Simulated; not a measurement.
Below is the output of a Python script on the program's Python interface that makes a comparison of functionals at one structure of KMgH3, space group Pm-3m. Write a script that gives it. Use (first run): LDA, PAW, the default cutoff (420 eV here), 6×6×6 k-points, fixed occupations. The script varies functional: lda, pbesol, blyp.

`kmgh3.extxyz`
```text
5
Lattice="4.025 0.0 0.0 0.0 4.025 0.0 0.0 0.0 4.025" Properties=species:S:1:pos:R:3 pbc="T T T"
K     0.00000000    0.00000000    0.00000000
Mg    2.01250000    2.01250000    2.01250000
H     0.00000000    2.01250000    2.01250000
H     2.01250000    0.00000000    2.01250000
H     2.01250000    2.01250000    0.00000000
```

```console
$ python kmgh3.py
functional,F/atom (eV),iterations,P (GPa),gap by band count (eV),k-points
lda,-689.25703,6,-2.94474,2.05696,20
pbesol,-695.27977,6,-1.2409,2.24439,20
blyp,-703.92862,6,0.61679,2.70642,20
```

One script that gives this output:

`kmgh3.py`:
```python
"""Functional comparison for KMgH3 (totals differ with the potentials too)."""

from dataclasses import dataclass
import csv
import warnings

import dft as az


@dataclass(frozen=True)
class Settings:
    kmesh: tuple[int, ...] = (6, 6, 6)
    occupations: str = "Fixed"


opts = Settings()


def main() -> None:
    warnings.simplefilter("ignore", az.DeckWarning)

    system = az.Crystal.from_extxyz("kmgh3.extxyz")

    calculation = system.calculation().kpoints(mesh=opts.kmesh).occupations(opts.occupations).stress().band_table()

    rows = []
    for value in ["lda", "pbesol", "blyp"]:
        report = calculation.functional(value).run(threads=1).report
        rows.append((value, report["free_energy_ev"] / len(report["lattice"]["sites"]), report["n_iterations"], sum(report["stress_gpa"][i][i] for i in range(3)) / 3, report["gap_by_band_count_ev"], report["n_kpoints"]))

    with open("xc.csv", "w", newline="") as handle:
        writer = csv.writer(handle)
        writer.writerow(["functional", "F/atom (eV)", "iterations", "P (GPa)", "gap by band count (eV)", "k-points"])
        writer.writerows([round(v, 5) if isinstance(v, float) else v for v in row] for row in rows)
    print(open("xc.csv").read())


if __name__ == "__main__":
    main()
```

From lowest to highest: LDA (-2.9 GPa), PBEsol (-1.2 GPa) and BLYP (0.6 GPa). At a fixed cell a lower pressure usually means a smaller equilibrium volume, so LDA prefers the smallest cell and BLYP the largest. Gaps by band count in the reports: LDA 2.06 eV, PBEsol 2.24 eV and BLYP 2.71 eV (Kohn-Sham values on this mesh, as a rule under measured gaps).

Caveats:
- Semilocal gaps usually lie well under measured ones.
- Pressure is positive in compression.
- The starting cell is as deposited in a crystallographic database; the results hold for this polymorph, which needn't be the stable one.
- Gaps and levels are Kohn-Sham values on a finite set of k-points.
- Total energies of different functionals can't be compared; pressures, moments and gaps at this one structure can.
- Wall time of the script: 4.6 s on 1 thread of Arm Neoverse V1 (shared host), peak memory 0.35 GiB.
